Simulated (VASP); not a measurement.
Crystal: PW.

```
P W
1.0
     5.71700    0.00000    0.00000
     0.00000    3.23800    0.00000
     0.00000    0.00000    6.21900
P W
4 4
Direct
  0.80000 0.75000 0.62000
  0.20000 0.25000 0.38000
  0.70000 0.25000 0.12000
  0.30000 0.75000 0.88000
  0.00000 0.75000 0.17500
  0.00000 0.25000 0.82500
  0.50000 0.25000 0.67500
  0.50000 0.75000 0.32500
```

| Property | Result |
| --- | --- |
| Program | VASP 6.6.1 |
| Task | relaxation of cell and atoms |
| Functional | PBE |
| Potentials or basis | VASP PAW PBE potentials, release 64 (P, W) |
| Cutoff | 300 eV |
| k mesh | 4 × 6 × 3 |
| Occupations | methfessel-paxton, width 0.1 eV |
| Spin | no spin polarisation |

At the start: pressure 21.5 GPa; volume 14.39 Å³/atom.

Where does the relaxation end?

Over 23 steps the energy falls by 333.9 meV/atom and the volume is 14.62 Å³/atom (+1.6 %); space group Pnma (No. 62, to 0.05 Å).

The path:
```csv
step,energy change (eV),largest force (eV/Å),pressure (GPa),volume (Å³)
1,0.0000,3.0351,21.53,115.12
2,1.5745,1.0499,-30.75,150.39
3,-1.0752,1.7946,-7.11,127.29
4,-1.0805,1.8548,-5.66,126.46
5,-1.8024,1.1430,-2.38,123.22
6,-1.9724,1.6852,1.58,120.98
7,-2.3614,0.9622,-1.24,120.44
8,-2.4140,0.9363,-2.04,120.15
9,-2.5779,0.4791,0.20,118.04
10,-2.5926,0.4385,1.28,117.23
11,-2.6257,0.2685,-1.34,118.22
12,-2.6282,0.2122,-2.22,118.57
13,-2.6493,0.1425,-0.71,117.75
14,-2.6533,0.1698,0.26,117.24
15,-2.6620,0.1262,0.18,117.19
16,-2.6697,0.0560,0.04,117.06
17,-2.6698,0.0615,0.05,117.07
18,-2.6708,0.0293,-0.22,117.12
19,-2.6709,0.0272,-0.31,117.13
20,-2.6711,0.0262,0.25,116.82
21,-2.6712,0.0264,0.09,116.92
22,-2.6713,0.0115,0.04,116.92
23,-2.6714,0.0047,0.01,116.92
```

Final structure:
```yaml
crystal:
  lattice:
    - [5.74266, 0.00000, 0.00000]
    - [0.00000, 3.26848, 0.00000]
    - [0.00000, 0.00000, 6.22935]
  atoms:
    - { symbol: P, position: [0.81560, 0.75000, 0.56667] }
    - { symbol: P, position: [0.18440, 0.25000, 0.43333] }
    - { symbol: P, position: [0.68440, 0.25000, 0.06667] }
    - { symbol: P, position: [0.31560, 0.75000, 0.93333] }
    - { symbol: W, position: [0.98641, 0.75000, 0.18764] }
    - { symbol: W, position: [0.01359, 0.25000, 0.81236] }
    - { symbol: W, position: [0.51359, 0.25000, 0.68764] }
    - { symbol: W, position: [0.48641, 0.75000, 0.31236] }
```

Caveat: the cutoff is under 1.25 times the usual one of these potentials, so pressure, stress and relaxed cells hold a basis-set (Pulay) error.

Timing: the PBE cell relaxation behind this (8 atoms in its input) needed 1.9 min of wall time on 4 MPI ranks of AMD EPYC 7R13 (Zen 3). Command: `mpirun -np 4 vasp_std > vasp.out`. The host was shared, so the time is rough.
